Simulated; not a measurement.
VH2:

```
V H
1.0
     0.00000    2.13550    2.13550
     2.13550    0.00000    2.13550
     2.13550    2.13550    0.00000
V H
1 2
Cartesian
  0.0000 0.0000 0.0000
  3.2032 3.2032 3.2032
  1.0677 1.0677 1.0677
```

Base run:

| Quantity | Value |
| --- | --- |
| Program | unnamed code |
| Functional | r2SCAN |
| Potentials or basis | built-in PAW |
| Cutoff | 500 eV |
| Density cutoff | 2000 eV |
| k mesh | 11 × 11 × 11 |
| Occupations | fermi-dirac, width 0.05 eV |
| Spin | collinear spin, ferromagnetic start |
| Starting moments | [2.0, 0.0, 0.0] μB |

Its results: band gap on the k mesh none (metal or under the smearing width); pressure -2.4 GPa; net moment 1.24 μB per cell; site moments V +0.90; H +0.00 μB.

Task: After a change of settings the same cell gave: band gap on the k mesh none (metal or under the smearing width); pressure 39.6 GPa; net moment 2.85 μB per cell; site moments V +1.95; H -0.01 μB. Which change was it?
A. hubbard terms from none to V d U = 5 eV; hubbard projectors from none to ortho-atomic (the default)
B. functional from r2SCAN to PBEsol; cutoff from 500 eV to 420 eV; density cutoff from 2000 eV to 1680 eV; occupations from fermi-dirac, width 0.05 eV to gaussian, width 0.02 eV
C. hubbard terms from none to V d U = 1 eV; hubbard projectors from none to ortho-atomic (the default)

Result: A.

Caveats: the magnetic or orbital state may not be the lowest; the PAW data sets come from PBE, with cores solved anew for the run's functional, which leaves a small shift of forces and pressure; the pressure on the cell as given is tens of GPa (some runs); the U is typed as a test and isn't derived for this compound (some runs).

Not every run made on this cell is shown here.

Wall time of the runs with 3 atoms in the input: PBEsol single point, 1.7 s on 2 threads of Arm Neoverse V2; r2SCAN band structure, 17 s on 2 threads of Arm Neoverse V1; r2SCAN+U band structure (5 runs), 8.5 s to 1.8 min each on 2 threads of Arm Neoverse V1. Launch command: `dft run input.yaml --threads 2 --pin off --max-ram 5632MiB --backend cpu --events-out ev --progress --plain --runs-dir out`. The times give a sense of scale, and aren't a controlled comparison. The hosts were shared, so the times are rough. The program was a development build.
